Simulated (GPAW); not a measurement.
# GaN in GPAW: the effect of target pressure

The system is GaN.

```xyz
4
Lattice="3.1800 0.0000 0.0000 -1.5900 2.7540 0.0000 0.0000 0.0000 5.1660" Properties=species:S:1:pos:R:3 pbc="T T T"
Ga    1.5900    0.9180    2.5830
Ga    0.0000    1.8360    0.0000
N     1.5900    0.9180    4.5203
N     0.0000    1.8360    1.9373
```

Alike in all runs:

```yaml
Program: GPAW 26.7.0
Task: relaxation of cell and atoms
Functional: PBEsol
Potentials_or_basis: PAW data sets generated in the run's folder for this functional
Cutoff: 800 eV
Basis: pw
k_mesh: 7 × 7 × 4
Occupations: fermi-dirac, width 0.05 eV
Spin: no spin polarisation
```

Each run relaxes the cell or the atoms first.

```csv
target pressure,target pressure,relaxed volume (Å³/atom),gap on the mesh (eV)
0 GPa,-,11.80,1.75
2 GPa,2 GPa,11.68,1.82
5 GPa,5 GPa,11.52,1.92
10 GPa,10 GPa,11.28,2.07
20 GPa,20 GPa,?,?
30 GPa,30 GPa,10.52,2.55
```

What does the run with target pressure 20 GPa give?

Relaxed volume 10.86 Å³/atom; gap on the mesh 2.33 eV.

Worked out: In Murnaghan's law V^(-B') rises as a straight line in P. The other rows fit best with B' = 4.5, V0 = 11.80 Å³/atom and B0 = 200 GPa, which gives 10.86 Å³/atom at 20 GPa, against the run's 10.86. A parabola through the other rows of the gap on the mesh, of slope 0.0239 eV per GPa there, gives 2.34 eV, against the run's 2.33.

Caveats: the data sets keep Ga 3d, Li 1s and Be 1s frozen, and some such compounds lay over 1.5 % in volume off other programs; the real-space grid changes only in steps as the cell moves.

Runs at the PBE level aren't shown here.

Run times: 6 timed runs behind this (PBEsol cell relaxation; inputs of 4 atoms) took 87 s to 1.9 min of wall time each (median 1.7 min), on one thread of Arm Neoverse V2. The hosts were shared with other jobs, which can slow a run.
